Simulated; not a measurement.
# Al: the effect of target pressure

The system is Al.

```
CELL_PARAMETERS angstrom
0.00000 2.02481 2.02481
2.02481 0.00000 2.02481
2.02481 2.02481 0.00000
ATOMIC_POSITIONS crystal
Al 0.00000 0.00000 0.00000
```

Alike in all runs:

| Item | Value |
| --- | --- |
| Program | unnamed code |
| Task | relaxation of cell and atoms |
| Functional | PBEsol |
| Potentials or basis | built-in PAW |
| Cutoff | 420 eV (not typed: the program's choice for these potentials) |
| k mesh | 11 × 11 × 11 |
| Occupations | fermi-dirac, width 0.05 eV |
| Spin | no spin polarisation |

Each run relaxes the cell or the atoms first.

```tsv
target pressure	relaxed volume (Å³/atom)
0 GPa	16.21
2 GPa	15.84
5 GPa	15.36
10 GPa	14.69
20 GPa	?
30 GPa	12.96
```

Task: What does the run with target pressure 20 GPa give?

Result: Relaxed volume 13.70 Å³/atom.

Worked out: In Murnaghan's law V^(-B') rises as a straight line in P. The other rows fit best with B' = 4.0, V0 = 16.21 Å³/atom and B0 = 83 GPa, which gives 13.69 Å³/atom at 20 GPa, against the run's 13.70.

Caveats: the plane-wave basis is chosen anew once the cell has moved, so the energies of steps on either side of that aren't comparable; the PAW data sets come from PBE, with cores solved anew for the run's functional, which leaves a small shift of forces and pressure; the volume moved by over 15 % (some runs).

Run times: 6 timed runs behind this (PBEsol cell relaxation) took 1.2 to 2.4 s of wall time each (median 2.1 s), on 2 threads of AMD EPYC 7R43 (Zen 3). Launch command: `dft run input.yaml --threads 2 --pin off --max-ram 5632MiB --backend cpu --events-out ev --progress --plain --runs-dir out`. The hosts were shared, so the times are rough. The program was a development build.
